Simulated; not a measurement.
# MoSe2 (001): surface energy and levels, part 2 of 2

The task, for MoSe2: cut the (001) surface, relax it and get its surface energy and levels.

DFT PBE+D3(BJ), scalar-relativistic, plane waves, PAW.

### 5 Relaxing the (001) slab

The COD entry's cell or inner coordinates are ideal or old and differ from later refinements, so a difference from it is no clean test against experiment.

Input file input.yaml:

```yaml
crystal:
  lattice:
    - [3.2767014324, 0.0, 0.0]
    - [-1.6383507162, 2.8377066811, 0.0]
    - [0.0, 0.0, 31.0800386937]
  atoms:
    - { symbol: Se, position: [0.6666666667, 0.3333333333, 0.2413124409] }
    - { symbol: Mo, position: [0.3333333333, 0.6666666667, 0.2951817742] }
    - { symbol: Se, position: [0.6666666667, 0.3333333333, 0.3490511076] }
    - { symbol: Se, position: [0.3333333333, 0.6666666667, 0.4461306667] }
    - { symbol: Mo, position: [0.6666666667, 0.3333333333, 0.5] }
    - { symbol: Se, position: [0.3333333333, 0.6666666667, 0.5538693333] }
    - { symbol: Se, position: [0.6666666667, 0.3333333333, 0.6509488924] }
    - { symbol: Mo, position: [0.3333333333, 0.6666666667, 0.7048182258] }
    - { symbol: Se, position: [0.6666666667, 0.3333333333, 0.7586875591] }
basis:
  ecutwfc: 420
kpoints:
  mp_grid: { grid: [9, 9, 1] }
hamiltonian:
  xc: pbe
  dispersion: d3bj
scf:
  occupations: { method: gaussian, width: 0.05 }
output:
  forces: true
  eigenvalues: true
  write_density: true
  write_potential: true
  elf: true
  volumetric_format: npy
relax:
  adjacent_minimum: "off"
  f_tol: 0.02
  max_steps: 60
efield:
  axis: 3
  dipole_correction: true
```

Command:

```console
$ dft run input.yaml --threads 1 --pin off --max-ram 2560MiB --backend cpu --events-out ev --progress --plain --runs-dir out
```

Output:

```text
Warning: RAYON_NUM_THREADS=1 ignored (pool sized by the plan → 1); use --threads N
Engine: dft, aarch64-unknown-linux-gnu
Pseudopotentials: kind: paw
Pseudopotential: Se, paw, valence charge 16, recommended cutoff 420 eV (normal), Se.paw
Pseudopotential: Mo, paw, valence charge 14, recommended cutoff 420 eV (normal), Mo.paw
Functional definition: PBE
  parameter kappa = 0.804
  parameter beta = 0.06672455060314922
  exchange = pbe_x(kappa = kappa, mu = beta*pi^2/3)
  correlation = pbe_c(beta = beta)
Crystal: 9 atoms, lattice volume = 288.992 Å³
Basis set: ecut = 420 eV, 5767 PW (Γ), exchange–correlation on 48×48×432 points (8 copies of the dense FFT grid, shifted against one another)
Bands: 83, of which v1, the nominal top of the filled ones, is band 69 counted from 1 (68 counted from 0)
Symmetry: 6 space group operations
k-points: 12 of 81 (time reversal used)
Non-local potential: Se, projectors of the file, l = 0: 2, l = 1: 2, l = 2: 3, l = 3: 1
Non-local potential: Mo, projectors of the file, l = 0: 3, l = 1: 2, l = 2: 2, l = 3: 1
PAW form: soft (Blöchl's): semilocal exchange-correlation on the pseudo side does not see the compensation charge
PAW one-centre angular grid: Se, 590 points (default); XC on 64 Gauss nodes
PAW one-centre angular grid: Mo, 590 points (default); XC on 64 Gauss nodes
Initial density: superposition of atomic densities (neutral atoms: chi_scale 0, normalization atom), corrected by the library's trained network
Initial wavefunctions: pseudopotential atomic-orbital guess
Functional: x = pbe(κ = 0.804, μ = 0.2195149727645171), c = pbe(β = 0.06672455060314922)
SCF iter   1: F=—  HF=-47692.418386 eV  |F-HF|=—  |Δ(HF+E_count)|=         —  Δρ=4.31e-3  dr2=2.08e-1  ethr=1.77e-3  p=0.000 e·Å  D=1.19e-13 V/Å  ΔV_dip=-0.00 eV  dr2_dipole=3.94e-11  V_vac-E_F(+/−)=4.09/4.09 eV  ⟨swp⟩=7.8  Hψ=3827  notcnv=0  defer=2
efield: sawtooth ramp at fractional position 0.9500 (placed from the atoms, in the widest stretch of the axis that holds none; the zero of the levels goes with the place), width 0.1000; the density the first Hamiltonian is built on has a dipole p = 0.000 e·Å; the dipole correction subtracts the counter field D = 1.19e-13 V/Å, which shifts the + side's vacuum level by -0.00 eV against the − side's; the planar-averaged density in the ramp window peaks in size at 4.0e-5 e/Å³
preconditioner: auto → Resta (q_TF=auto, 2.412 Å⁻¹)  ε∞=4.8  [insulator: Δε(μ)=0.971 eV  Ē_g=8.261 eV  σ=0.050 eV  W_gap=1.00  n_scr=76 (ndim 8)  ℏωp=16.1 eV  f_vac=0.390  D(μ)=0.00/eV (n_scr^D=0)  ε∞_Penn≈4.8  vacuum switching on, ρ_ref=4.9e-3 e/Å³]
SCF iter   2: F=—  HF=-47692.417583 eV  |F-HF|=—  |Δ(HF+E_count)|=   8.03e-4  Δρ=2.77e-3  dr2=6.40e-2  ethr=1.51e-4  p=-0.000 e·Å  D=-9.34e-7 V/Å  ΔV_dip=0.00 eV  dr2_dipole=5.73e-8  V_vac-E_F(+/−)=4.52/4.52 eV  ⟨swp⟩=2.2  Hψ=1548  notcnv=0  defer=65
SCF iter   3: F=—  HF=-47692.414782 eV  |F-HF|=—  |Δ(HF+E_count)|=   2.80e-3  Δρ=1.72e-3  dr2=2.87e-3  ethr=4.63e-5  p=-0.000 e·Å  D=-1.72e-5 V/Å  ΔV_dip=0.00 eV  dr2_dipole=5.08e-9  V_vac-E_F(+/−)=4.38/4.38 eV  ⟨swp⟩=2.0  Hψ=1209  notcnv=0  defer=65
SCF iter   4: F=—  HF=-47692.418843 eV  |F-HF|=—  |Δ(HF+E_count)|=   4.06e-3  Δρ=4.62e-4  dr2=1.47e-3  ethr=2.08e-6  p=0.000 e·Å  D=1.45e-5 V/Å  ΔV_dip=-0.00 eV  dr2_dipole=2.33e-8  V_vac-E_F(+/−)=4.44/4.44 eV  ⟨swp⟩=3.2  Hψ=1889  notcnv=0  defer=65
SCF iter   5: F=—  HF=-47692.418738 eV  |F-HF|=—  |Δ(HF+E_count)|=   1.06e-4  Δρ=9.38e-5  dr2=7.26e-5  ethr=1.07e-6  p=0.000 e·Å  D=2.02e-6 V/Å  ΔV_dip=-0.00 eV  dr2_dipole=2.48e-13  V_vac-E_F(+/−)=4.44/4.44 eV  ⟨swp⟩=2.0  Hψ=1143  notcnv=0  defer=65
iter 6 did not close the SCF: its close was put off until two iterations running show no level that it waits for move by more than its bar (scf_convergence_deferred on its scf_iter line)
SCF iter   6: F=-47692.418740 eV  HF=-47692.418740 eV  |F-HF|=1.48e-8  |Δ(HF+E_count)|=   2.00e-6  Δρ=5.19e-5  dr2=5.78e-6  ethr=7.25e-9  p=0.000 e·Å  D=2.32e-6 V/Å  ΔV_dip=-0.00 eV  dr2_dipole=3.09e-10  V_vac-E_F(+/−)=4.44/4.44 eV  ⟨swp⟩=20.6  Hψ=10744  notcnv=0
iter 7 did not close the SCF: its close was put off until two iterations running show no level that it waits for move by more than its bar (scf_convergence_deferred on its scf_iter line)
SCF iter   7: F=-47692.418738 eV  HF=-47692.418742 eV  |F-HF|=3.25e-6  |Δ(HF+E_count)|=   1.84e-6  Δρ=2.43e-5  dr2=4.03e-6  ethr=4.19e-9  p=-0.000 e·Å  D=-1.64e-6 V/Å  ΔV_dip=0.00 eV  dr2_dipole=3.57e-10  V_vac-E_F(+/−)=4.44/4.44 eV  ⟨swp⟩=12.3  Hψ=7875  notcnv=0
SCF iter   8: F=-47692.418740 eV  HF=-47692.418741 eV  |F-HF|=6.91e-7  |Δ(HF+E_count)|=   4.53e-7  Δρ=1.08e-5  dr2=9.27e-7  ethr=2.92e-9  p=-0.000 e·Å  D=-4.54e-7 V/Å  ΔV_dip=0.00 eV  dr2_dipole=7.19e-12  V_vac-E_F(+/−)=4.44/4.44 eV  ⟨swp⟩=11.6  Hψ=7638  notcnv=0
SCF 1 converged in 8 iterations: F = -47692.418740 eV  dr2 = 9.27e-7
relax step   1: F+E_penalty+E_count = -47692.41874040 eV  Δ(F+E_penalty+E_count) = +0.000e0 eV  max|allowed force component| = 2.743e-2 eV/Å  Δτ_max = 0.0000 Å  (8 SCF iters, dr2 threshold 1.00e-5 eV, accepted)
[... 13 lines left out ...]
relax step   2: F+E_penalty+E_count = -47692.41876409 eV  Δ(F+E_penalty+E_count) = -2.369e-5 eV  max|allowed force component| = 2.552e-2 eV/Å  Δτ_max = 0.0193 Å  (7 SCF iters, accepted)
[... 9 lines left out ...]
relax step   3: F+E_penalty+E_count = -47692.41885682 eV  Δ(F+E_penalty+E_count) = -9.273e-5 eV  max|allowed force component| = 9.442e-4 eV/Å  Δτ_max = 0.0084 Å  (6 SCF iters, accepted)
WARN: The output density's exchange-correlation potential varies sharply where the density is thin. Do not read a vacuum level from v_tot or v_xc, or from such a field of the output density. On a cell that repeats whose density bears no net charge and no dipole along the vacuum's axis use v_es (v_loc + v_h of the components); under efield.dipole_correction with no amplitude use v_es + v_field, which holds any external_charges[].barrier, or the levels of the report's work_function block, which leave it out; under a non-zero efield.amplitude the vacuum is tilted and has no level; on a cell that repeats and bears such a dipole with no correction it is tilted too, and efield.dipole_correction with no amplitude gives each side of its ramp a level where efield: is served; in a cell that repeats whose density bears a net charge (total_charge, or a fill off its count) it is curved and has none; of a slab under crystal.periodic whose density bears no net charge use v_es, which has a level on each side, short of where the two are joined; of another it falls or rises all the way out and has none; of a slab beside external_charges read slab_vacuum_level instead, which it has where they leave it neutral. The grid or the basis barely resolves most such structure, and the values can differ between equally converged runs; as a rule a tighter scf.convergence.dr2_threshold does not remove it. Where the density itself ripples (under the LDA too) a higher basis.ecutwfc lessens it. The files hold the spikes' plane waves up to the density's cutoff. Files: v_tot_of_output_density and the like, and their columns of v_z.tsv (output.write_potential); v_xc_of_output_density and the like, and their columns of v_comp_z.tsv (output.write_potential_components). Measured: with its Gaussian average of σ = 0.25 Å subtracted twice, the exchange-correlation potential is over 0.1 eV at 3 of the grid points where the equally averaged density (valence and model cores) is under 1e-3 e/Å³, and 0.165 eV at the most among them, at an averaged density of 6.6e-9 e/Å³. The input density's (outcome.potential() and, of a run that writes arrays, v_tot and v_xc) is over 0.1 eV, so measured, at 16 points of its own thin density, 0.205 eV at the most. See output.write_potential in the manual, Limitations
SCF converged after 6 iterations
Free energy (F): -47692.418857 eV
Harris-Foulkes:  -47692.418857 eV  (|F-HF|=2.48e-8)
Internal energy: -47692.418857 eV  (E = F + TS)
E sigma→0 (E₀):  -47692.418857 eV
Fermi energy:    6.452656 eV
Dipole field:    D = 0.000000 V/Å  (p = 0.000000 e·Å, saw-weighted, corrected)
Work function:   Φ+ = 4.4451 eV   Φ− = 4.4451 eV
Levels:          The Fermi level and band energies are counted from a zero that moves with the ramp; work functions are not
--- Per-component energies (eV) ---
  E_band       = -3330.849856
  E_kinetic    = 2040.382519
  E_local      = -168979.500345  (includes V_loc(G=0)·N_el)
  E_nonlocal   = -3143.708962
  E_hartree    = 83576.343710
  E_xc         = -1179.448564
  E_vxc        = -1281.245067  (∫ρ·V_xc dr)
  E_paw        = -21072.454221  (= ΣΔE_a)
  E_vpaw       = 880.535923  (= ΣTr[D̂ρ^β])
  E_aug_tail   = -0.003436  (compensation charges beyond the density's cutoff)
  E_efield     = 0.000000  (sawtooth field / dipole correction)
  E_vefield    = 0.000000  (∫n·V_field dr)
  E_ewald      = 61069.874899
  E_disp       = -3.904458  (pairwise vdW)
  E_smearing   = -0.000000  (= −TS)
  E_closure    = -0.000000  (closes the sum)
  Σ components = -47692.418857   (vs F -47692.418857, Δ=0.00e0)
--- Forces (eV/Å), atoms counted from 1 ---
  atom   1  Se     0.00000000    -0.00000000    -0.00018626
  atom   2  Mo     0.00000000     0.00000000     0.00004192
  atom   3  Se     0.00000000    -0.00000000     0.00024654
  atom   4  Se     0.00000000     0.00000000    -0.00093450
  atom   5  Mo     0.00000000     0.00000000     0.00000023
  atom   6  Se     0.00000000     0.00000000     0.00094411
  atom   7  Se     0.00000000    -0.00000000    -0.00025579
  atom   8  Mo    -0.00000000     0.00000000    -0.00004444
  atom   9  Se     0.00000000    -0.00000000     0.00018769
  max |Σ_I F_I| component: 4.99e-7 eV/Å
--- Band table (eV; the first three rows and the last of 12) ---
  k-point 0: bands = ["-55.1864", "-55.1835", "-55.1835", "-41.8010", "-41.8010", "-41.8007", "-41.8007", "-41.7916", "-41.7916", "-41.7916", "-41.7916", "-41.7736", "-41.7736", "-41.7736", "-41.7736", "-41.7656", "-41.7656", "-41.7647", "-41.7647", "-41.7562", "-41.7562", "-41.7562", "-41.7562", "-41.7519", "-41.7499", "-41.7421", "-41.7421", "-41.7317", "-41.7317", "-41.7317", "-41.7317", "-41.7152", "-41.7152", "-29.3542", "-29.3514", "-29.3514", "-29.1517", "-29.1517", "-29.1468", "-29.1468", "-29.1467", "-29.1467", "-8.8722", "-8.7358", "-8.6025", "-7.9032", "-7.6934", "-7.5340", "-0.4145", "0.0229", "0.5087", "2.8137", "3.4997", "3.4997", "3.5217", "3.5217", "3.5242", "3.5242", "3.6199", "4.4882", "4.4882", "4.5210", "4.5210", "4.5311", "4.5349", "4.5349", "5.0195", "5.7112", "5.9405", "8.4881", "8.4881", "8.5217", "8.5217", "8.5638", "8.5638", "8.6866", "8.6866", "8.7804", "8.7804", "8.8476", "8.8476", "10.3406", "10.4500"]
[... 3 lines left out ...]
--- Relaxed structure (3 steps of the walk, 3 accepted, 0 SCFs on fresh bases) ---
  F+E_penalty+E_count = -47692.41885682 eV   max|allowed force component| = 9.442e-4 eV/Å
  atoms:
    - { symbol: Se, position: [0.6666666666666666, 0.3333333333333333, 0.24096004042737504] }
    - { symbol: Mo, position: [0.3333333333333333, 0.6666666666666666, 0.29488359174162054] }
    - { symbol: Se, position: [0.6666666666666666, 0.3333333333333333, 0.3487961539852599] }
    - { symbol: Se, position: [0.3333333333333333, 0.6666666666666666, 0.4461289032978248] }
    - { symbol: Mo, position: [0.6666666666666666, 0.3333333333333333, 0.49999982429199225] }
    - { symbol: Se, position: [0.3333333333333333, 0.6666666666666666, 0.5538707414730848] }
    - { symbol: Se, position: [0.6666666666666666, 0.3333333333333333, 0.6512040249070098] }
    - { symbol: Mo, position: [0.3333333333333333, 0.6666666666666666, 0.7051165853771841] }
    - { symbol: Se, position: [0.6666666666666666, 0.3333333333333333, 0.7590401344986487] }
```

Wall time 1.7 min (1 thread of Arm Neoverse V2, shared host); peak memory 0.6 GiB.

Step by step:

| step | energy from step 1 (eV/cell) | largest force component (eV/Å) |
| --- | --- | --- |
| 1 | 0.0000 | 0.0274 |
| 2 | 0.0000 | 0.0255 |
| 3 | -0.0001 | 0.0009 |

Step 1 is the start.

This gives gap on the mesh 1.03 eV; ionisation potential 4.96 eV; electron affinity 3.93 eV.

Plane-averaged electrostatic potential energy of an electron across the slab, counted from the valence-band top:

(z (Å), V (eV)): (1.73, 4.96), (2.30, 4.96), (2.88, 4.96), (3.45, 4.96), (4.03, 4.96), (4.60, 4.95), (5.18, 4.90), (5.76, 4.65), (6.33, 3.23), (6.91, -2.97), (7.48, -5.05), (8.06, -5.56), (8.63, -10.38), (8.92, -15.65), (9.50, -14.29), (10.07, -5.76), (10.65, -5.26), (11.22, -4.22), (11.80, 1.59), (12.37, 3.80), (12.95, 1.10), (13.53, -4.39), (14.10, -5.31), (14.68, -5.94), (15.25, -15.02), (15.83, -15.02), (16.40, -5.94), (16.98, -5.31), (17.55, -4.39), (18.13, 1.10), (18.71, 3.80), (19.28, 1.59), (19.86, -4.22), (20.43, -5.26), (21.01, -5.76), (21.58, -14.29), (22.16, -15.65), (22.45, -10.38), (23.02, -5.56), (23.60, -5.05), (24.17, -2.97), (24.75, 3.23), (25.32, 4.65), (25.90, 4.90), (26.48, 4.95), (27.05, 4.96), (27.63, 4.96), (28.20, 4.96), (28.78, 4.96), (29.35, 4.96)

Density in a lattice plane of the grid's cell (edges 3.28 and 31.08 Å, at 0.333 of the third edge), which holds Se and Mo.

Ten even steps from ' ' (0.00 e/Å³) to '@' (35.36 e/Å³):
```
            
            
            
            
        ++  
            
      ..@@..
            
            
      ......
            
            
      ..@@..
            
        ++  
            
            
            
            
            
```
Columns run along the first of these edges and rows up along the second, over one cell in 6 and 20 even steps from the bottom left corner. Atoms in the plane (fractional): Se at (0.67, 0.24), Se at (0.67, 0.35), Mo at (0.67, 0.50), Se at (0.67, 0.65), Se at (0.67, 0.76).

ELF in the same plane.

Ten even steps from '0' (0.00) to '9' (0.88):
```
000000
000000
000000
404999
727727
242222
727717
010131
777424
232838
777424
010131
727717
242222
727727
404999
000000
000000
000000
000000
```
Columns run along the first of these edges and rows up along the second, over one cell in 6 and 20 even steps from the bottom left corner. Atoms in the plane (fractional): Se at (0.67, 0.24), Se at (0.67, 0.35), Mo at (0.67, 0.50), Se at (0.67, 0.65), Se at (0.67, 0.76).

Both are smooth fields of the valence electrons: close to the nuclei they are not physical.

The highest ELF values outside the cores: 0.90 beside Se, off the lines to its neighbours, 0.9 Å from Se; 0.79 on the Se–Mo line, 0.8 Å from Se.

### 6 Surface energy and levels of (001)

γ = (E_slab − N E_bulk) / (2A); here N = 9 and A = 9.30 Å².

|  | as cut | relaxed |
| --- | --- | --- |
| surface energy, mean of both faces | 0.29 J/m² | 0.29 J/m² |
| gap of the slab on the mesh | 1.02 eV | 1.03 eV |
| dipole along +c (e·Å/cell) | 0.000 | 0.000 |

Spacings of the planes, from the bottom up:

```
plane  atoms  spacing to the next, as cut (Å)  relaxed (Å)  change (%)  rumpling (Å)
    1     Se                            1.674        1.676        +0.1         0.000
    2     Mo                            1.674        1.676        +0.1         0.000
    3     Se                            3.017        3.025        +0.3         0.000
    4     Se                            1.674        1.674         0.0         0.000
    5     Mo                            1.674        1.674         0.0         0.000
    6     Se                            3.017        3.025        +0.3         0.000
    7     Se                            1.674        1.676        +0.1         0.000
    8     Mo                            1.674        1.676        +0.1         0.000
    9     Se                                                                   0.000
```

### 7 Outcome

This closing draws on all 2 parts.

```
                                 quantity      value
surface energy, (001), cut with Se on top  0.29 J/m²
```

In words: On (001) the top spacing stays within 0.3 %, and relaxation gains 0.000 J/m² a face.
